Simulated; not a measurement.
**Cu: stiffness from a series of strains**

```yaml
crystal:
  lattice:
    - [0.00000, 1.80750, 1.80750]
    - [1.80750, 0.00000, 1.80750]
    - [1.80750, 1.80750, 0.00000]
  atoms:
    - { symbol: Cu, position: [0.00000, 0.00000, 0.00000] }
```

The cell is COD entry 5000216, as deposited and not checked against the literature; nothing was relaxed.

Level of theory: DFT, PBE, all-electron LAPW, scalar-relativistic.

The runs use a Γ-centred 19×19×19 k mesh, Fermi–Dirac smearing of 0.08 eV, basis error target 0.25 meV/atom, no spin polarisation.

The strain is applied along the Cartesian axes of the cell as listed (the other components stay zero). Fractional coordinates are held (clamped ions).

σ is the change of stress from the unstrained cell, whose pressure is 1.69 GPa (positive in compression); in σ tension is positive, so slopes are stress–strain coefficients at that pressure. In a metal the k mesh adds noise.

Only quantities that a quadratic follows smoothly over the whole series are listed; rougher ones are left out.

| εzz | σzz (GPa) | σxx (GPa) |
| --- | --- | --- |
| -0.0300 | -5.88 | -4.49 |
| -0.0100 | -1.84 | -1.40 |
| 0.0000 | 0.00 | 0.00 |
| 0.0100 | 1.76 | 1.29 |
| 0.0200 | 3.46 | 2.47 |
| 0.0300 | 5.09 | 3.55 |

Problem. Fit the series and read off the stiffness at zero strain.

Solution. Least-squares fits y = p0 + p1 x + p2 x² to the rows give σzz (GPa): p1 = 182, p2 = -440; σxx (GPa): p1 = 134, p2 = -520. So C11 = 182 GPa and C12 = 134 GPa, which gives B = (C11 + 2 C12)/3 = 150 GPa.

Problem. One run, at εzz = -0.0200, is withheld. Predict its row.

Solution. The fits give -3.83, -2.89; the run gave -3.79, -2.89.

Cost: 7 timed runs behind this needed 33 to 41 s of wall time each (median 36 s), on one thread of Intel Xeon Platinum 8259CL (Skylake/Cascade Lake) or Intel Xeon Platinum 8488C (Sapphire Rapids). Launch command of the longest: `dft run input.yaml --threads 1 --pin off --max-ram 3072MiB --backend cpu --events-out ev --progress --plain --runs-dir out`. The hosts were shared with other jobs. The program was a development build.
